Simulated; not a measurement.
# ScCuO2: the cost of one run

Computed with an electronic-structure code (reference: DFT r2SCAN+U, plane waves, PAW, scalar-relativistic, no spin polarisation, unless a step's input says otherwise).

## (1) The system as given

It takes space group P6_3/mmc (No. 194, hexagonal). Conventional cell: a = 3.247 Å, b = 3.247 Å, c = 11.505 Å, α = 90.00°, β = 90.00°, γ = 120.00°. Cu (site symmetry -6m2) is surrounded by 2 O at 1.85 Å. Sc (site symmetry -3m) is surrounded by 6 O at 2.14 Å. Around O (site symmetry 3m) lie 1 Cu at 1.85 Å and 3 Sc at 2.14 Å.

Structure file:

```cif
data_structure
_symmetry_space_group_name_H-M 'P 1'
_symmetry_Int_Tables_number 1
_cell_length_a 3.2475
_cell_length_b 3.2475
_cell_length_c 11.5053
_cell_angle_alpha 90.000
_cell_angle_beta 90.000
_cell_angle_gamma 120.000
_cell_volume 105.08
loop_
_atom_site_label
_atom_site_type_symbol
_atom_site_fract_x
_atom_site_fract_y
_atom_site_fract_z
_atom_site_occupancy
Cu1 Cu 0.33330 0.66670 0.25000 1
Cu2 Cu 0.66660 0.33330 0.75000 1
Sc1 Sc 0.00000 0.00000 0.00000 1
Sc2 Sc 0.00000 0.00000 0.50000 1
O1 O 0.33330 0.66670 0.08955 1
O2 O 0.66660 0.33330 0.58955 1
O3 O 0.33330 0.66670 0.41045 1
O4 O 0.66670 0.33340 0.91045 1
```

## (2) The reference run

input.yaml reads:

```yaml
crystal:
  lattice:
    - [3.24748849, 0.0, 0.0]
    - [-1.62374424, 2.81240836, 0.0]
    - [0.0, 0.0, 11.50528401]
  atoms:
    - { symbol: Cu, position: [0.3333, 0.6667, 0.25] }
    - { symbol: Cu, position: [0.6666, 0.3333, 0.75] }
    - { symbol: Sc, position: [0.0, 0.0, 0.0] }
    - { symbol: Sc, position: [0.0, 0.0, 0.5] }
    - { symbol: O, position: [0.3333, 0.6667, 0.08955] }
    - { symbol: O, position: [0.6666, 0.3333, 0.58955] }
    - { symbol: O, position: [0.3333, 0.6667, 0.41045] }
    - { symbol: O, position: [0.6667, 0.3334, 0.91045] }
  symmetry: { tolerance: 0.0003 }
kpoints:
  mp_grid: { grid: [6, 6, 2], shift: [0, 0, 0] }
magnetization:
  spin_polarized: false
scf:
  occupations: { method: fermi_dirac }
hamiltonian:
  pseudopotentials: { kind: paw }
  xc: r2scan
  hubbard:
    projectors: all-electron-ortho-atomic
    sites: [{ species: Cu, l: d, u_eff: 4.37 }]
basis:
  ecutwfc: 500
output:
  forces: true
  stress: true
  eigenvalues: true
  write_density: true
  write_potential: true
  elf: true
  volumetric_format: npy
```

On the command line:

```bash
$ dft run input.yaml --threads 1 --pin off --max-ram 2560MiB --backend cpu --events-out ev --progress --plain --runs-dir out
```

Q: Estimate wall time and peak memory on 1 thread of Arm Neoverse N1, shared host.

About 36 s, with a peak of 0.69 GiB.
